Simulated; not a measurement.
# Equilibrium volume of LiPt by functional

```cif
data_structure
_symmetry_space_group_name_H-M 'P-6m2'
_symmetry_Int_Tables_number 187
_cell_length_a 2.7280
_cell_length_b 2.7280
_cell_length_c 4.2260
_cell_angle_alpha 90.000
_cell_angle_beta 90.000
_cell_angle_gamma 120.000
_cell_volume 27.24
loop_
_atom_site_label
_atom_site_type_symbol
_atom_site_symmetry_multiplicity
_atom_site_Wyckoff_symbol
_atom_site_fract_x
_atom_site_fract_y
_atom_site_fract_z
_atom_site_occupancy
Li1 Li 1 b 0.00000 0.00000 0.50000 1
Pt1 Pt 1 e 0.66667 0.33333 0.00000 1
```

The runs use the primitive cell with vectors (2.728, 0.000, 0.000), (-1.364, 2.363, 0.000), (0.000, 0.000, 4.226) Å, to which the k mesh refers.

It takes space group P-6m2 (No. 187, hexagonal). Conventional cell: a = 2.728 Å, b = 2.728 Å, c = 4.226 Å, α = 90.00°, β = 90.00°, γ = 120.00°. Li (site symmetry -6m2) is surrounded by 6 Pt at 2.64 Å and 6 Li at 2.73 Å. Around Pt (site symmetry -6m2) lie 6 Li at 2.64 Å and 6 Pt at 2.73 Å.

The cell is COD entry 1523302, as deposited and not checked against the literature; nothing was relaxed.

Spin polarisation is left out, and whether a magnetic state lies lower isn't shown here.

No spin–orbit coupling, which matters for the heavy atoms here.

All-electron LAPW, scalar-relativistic.

Settings: a Γ-centred 17×17×10 k mesh, Fermi–Dirac smearing of 0.03 eV, basis error target 0.5 meV/atom, no spin polarisation.

With PBE, a Birch–Murnaghan fit over five volumes gives V0 = 13.98 Å³/atom, B0 = 121.2 GPa and B0′ = 5.06. At the listed cell (13.62 Å³/atom) the functionals give these pressures:

| functional | P (GPa) |
| --- | --- |
| PBE | 3.39 |
| LDA | -5.34 |
| PBEsol | -1.63 |

(1) Taking the stiffness at this cell, B = B0 + B0′P = 138.4 GPa, to hold for all functionals, estimate each one's zero-pressure volume for this shape.

(2) A second LDA run at V/V(cell) = 0.96 gives 0.20 GPa. Use both LDA points to improve its estimate.

(3) A second PBEsol run at V/V(cell) = 1.04 gives -6.19 GPa. Use both PBEsol points to improve its estimate.

Answers

(1) Murnaghan's form from the cell, V0 = V (1 − B0′P/B)^(−1/B0′), gives LDA 13.15, PBEsol 13.46 Å³/atom, against 13.98 for PBE; in length, LDA -2.0 %, PBEsol -1.2 % from PBE. Each functional's own stiffness differs, by 20 to 30 % at times, and the shifts of volume are uncertain by as much.

(2) The mean modulus over that step is −ΔP/Δln V = 136 GPa. A Murnaghan curve with the same B0′ through both points has B0 = 149 GPa and V0 = 13.09 Å³/atom, which replaces the first estimate of 13.15.

(3) The mean modulus over that step is −ΔP/Δln V = 116 GPa. A Murnaghan curve with the same B0′ through both points has B0 = 136 GPa and V0 = 13.45 Å³/atom, which confirms the first estimate of 13.46.

Cost: 9 timed runs behind this (inputs of 2 atoms) needed 84 s to 2.6 min of wall time each (median 2.1 min), on one thread of Arm Neoverse N1 or Arm Neoverse V2. Launch command: `dft run input.yaml --threads 1 --pin off --max-ram 2048MiB --backend cpu --events-out ev --progress --plain --runs-dir out`. The hosts were shared with other jobs. The program was a development build.
